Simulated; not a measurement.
Crystal: ZrHg3.

```
Hg Zr
1.0
     4.36520    0.00000    0.00000
     0.00000    4.36520    0.00000
     0.00000    0.00000    4.36520
Hg Zr
3 1
Cartesian
  2.1826 2.1826 0.0000
  2.1826 0.0000 2.1826
  0.0000 2.1826 2.1826
  0.0000 0.0000 0.0000
```

```yaml
Program: an electronic-structure code
Task: single point
Functional: PBE
Potentials_or_basis: built-in PAW
Cutoff: "420 eV (not typed: the program's choice for these potentials)"
k_mesh: 6 × 6 × 6
Occupations: fermi-dirac, width 0.05 eV
Spin: no spin polarisation
```

On this cell: pressure 5.4 GPa; largest force zero by symmetry; band gap on the k mesh none (metal or under the smearing width).

The same run follows on a disturbed copy (atoms moved at random, drawn with an rms of 0.05 Å):

```
Hg Zr
1.0
     4.36520    0.00000    0.00000
     0.00000    4.36520    0.00000
     0.00000    0.00000    4.36520
Hg Zr
3 1
Direct
  0.49592 0.49358 0.99776
  0.50613 0.00369 0.50458
  0.99365 0.49475 0.49676
  0.98721 0.99941 0.00620
```

**Question.** What changes?

**Answer.** The energy (extrapolated to zero smearing) moves by +5.2 meV/atom; pressure 5.6 GPa; largest force 0.361 eV/Å; band gap on the k mesh none (metal or under the smearing width).

Forces on the atoms (eV/Å):
```
Hg  -0.170  0.171  0.046
Hg  -0.298 -0.203 -0.020
Hg   0.178  0.158  0.077
Zr   0.290 -0.125 -0.103
```

Stress tensor (GPa, compression positive):
```
 5.51  0.01 -0.03
 0.01  5.58  0.06
-0.03  0.06  5.65
```

Timing: of two timed runs behind this (PBE single point; inputs of 4 atoms), the shorter needed 2 s of wall time and the longer 17 s, on 2 threads of Arm Neoverse V1. Launch command: `dft run input.yaml --threads 2 --pin off --max-ram 5120MiB --backend cpu --events-out ev --progress --plain --runs-dir out`. The hosts were shared, and the program was a development build.
